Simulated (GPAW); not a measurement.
Crystal: Al3Cu.

```
CELL_PARAMETERS angstrom
2.77841 0.00000 0.00000
0.00000 2.77841 0.00000
0.00000 0.00000 7.51340
ATOMIC_POSITIONS crystal
Cu 0.00000 0.00000 0.00000
Al 0.50000 0.50000 0.77388
Al 0.50000 0.50000 0.22612
Al 0.00000 0.00000 0.50000
```

The cell comes from a database or a generator and needn't be the stable form of this composition.

- Program: GPAW 26.7.0
- Task: relaxation of cell and atoms
- Functional: PBEsol
- Dispersion: D3(BJ)+ATM
- Potentials or basis: PAW data sets generated in the run's folder for this functional
- Cutoff: 600 eV
- Basis: pw
- k mesh: 8 × 8 × 3
- Occupations: fermi-dirac, width 0.05 eV
- Spin: no spin polarisation

At the start: pressure -1.9 GPa; volume 14.50 Å³/atom.

Task: Where does the relaxation end?

Result: Over 9 steps the energy falls by 3.5 meV/atom and the volume is 14.27 Å³/atom (-1.6 %); space group P4/mmm (No. 123, to 0.05 Å).

The path:
| step | energy change (eV) | largest force (eV/Å) | pressure (GPa) | volume (Å³) |
| --- | --- | --- | --- | --- |
| 1 | 0.0000 | 0.1547 | -1.94 | 58.00 |
| 2 | -0.0021 | 0.1398 | -1.72 | 57.89 |
| 3 | -0.0109 | 0.0176 | 0.28 | 56.95 |
| 4 | -0.0111 | 0.0059 | 0.13 | 57.01 |
| 5 | -0.0113 | 0.0035 | -0.01 | 57.08 |
| 6 | -0.0125 | 0.0274 | -0.39 | 57.27 |
| 7 | -0.0133 | 0.0325 | -0.48 | 57.31 |
| 8 | -0.0138 | 0.0133 | -0.24 | 57.20 |
| 9 | -0.0140 | 0.0044 | -0.02 | 57.10 |

Final structure:
```
CELL_PARAMETERS angstrom
2.77861 0.00000 0.00000
0.00000 2.77861 0.00000
0.00000 0.00000 7.39538
ATOMIC_POSITIONS crystal
Cu 0.00000 0.00000 0.00000
Al 0.50000 0.50000 0.77658
Al 0.50000 0.50000 0.22342
Al 0.00000 0.00000 0.50000
```

Caveat: with this Cu data set, volumes or pressures lay over 1.5 % or 2 GPa off other programs in two to four cells of ten; the real-space grid changes only in steps as the cell moves; pairwise dispersion overbinds metals, which lowers pressure and volume.

Run time: the GPAW run behind this (4 atoms in its input) took 2.4 min of wall time on one thread of Arm Neoverse V2. The host was shared, so the time is rough.
